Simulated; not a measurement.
Here is a calculation.

Contents of input.yaml:

```yaml
crystal:
  lattice:
    - [4.178357, 0.0, 0.0]
    - [0.0, 4.178357, 0.0]
    - [0.0, 0.0, 5.984423]
  atoms:
    - { symbol: Se, position: [0.0, 0.5, 0.760556] }
    - { symbol: Se, position: [0.5, 0.0, 0.239444] }
    - { symbol: Ti, position: [0.0, 0.0, 0.0] }
    - { symbol: Ti, position: [0.5, 0.5, 0.0] }
kpoints:
  mp_grid: { grid: [7, 7, 5] }
scf:
  occupations: { method: fermi_dirac, width: 0.05 }
hamiltonian:
  xc: pbesol
  pseudopotentials: { kind: all_electron, lapw: { basis_error: 0.002 } }
output: {}
phonons:
  method: fd
  supercell: [1, 1, 1]
```

Potentials or basis: all-electron LAPW, scalar-relativistic.

Launch:

```sh
$ dft run input.yaml --threads 2 --pin off --max-ram 8192MiB --backend cpu --events-out ev --progress --plain --runs-dir out
```

Task: Estimate the highest phonon frequency at Γ.

Result: 303 cm⁻¹.

Task: Predict the largest force.

Result: 0.344 eV/Å.

Task: Predict the band gap on the k mesh.

Result: None (metal or under the smearing width).

Phonon frequencies in cm⁻¹ (negative: imaginary):
| q point | frequencies |
| --- | --- |
| (0.000, 0.000, 0.000) | 0 0 0 124 124 174 191 271 271 272 303 303 |

Caveat: a metal's response needs a denser mesh.

The PBEsol phonon run behind this took 3.5 min (wall time) on 2 threads of Arm Neoverse V2, with a peak memory of 0.67 GiB. The host was shared, and the program was a development build.
